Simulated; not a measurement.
Superlattices of relaxed bulk AlAs (F-43m, 22.84 Å³/atom, gap on the mesh 1.34 eV) and InAs in the same structure; m/n counts planes of the exchanged element, first for AlAs. Cell and atoms are relaxed, and the formation energy counts from both relaxed end members.

The calculation used an electronic-structure code, DFT PBEsol, scalar-relativistic, plane waves, PAW.

Cutoff 420 eV, Gaussian smearing of 0.10 eV, energies at zero smearing, symmetry of each start kept, no spin polarisation.

| start | atoms | k mesh | formation energy (meV/atom) | volume (Å³/atom) | gap on the mesh (eV) |
| --- | --- | --- | --- | --- | --- |
| 1/1 along [001] | 4 | 8×8×6 | 11.4 | 25.33 | 0.64 |
| 2/1 along [110] | 6 | 10×10×10 | 3.9 | 24.43 | 1.04 |
| 2/2 along [001] | 8 | 8×8×4 | 15.2 | 25.37 | 0.57 |
| 1/2 along [001] | 6 | 10×10×10 | 11.8 | 26.25 | 0.27 |

Cost: 4 runs of about 39 core-minutes in all, on Intel Xeon Processor @ 2.50GHz (Skylake/Cascade Lake) (shared hosts).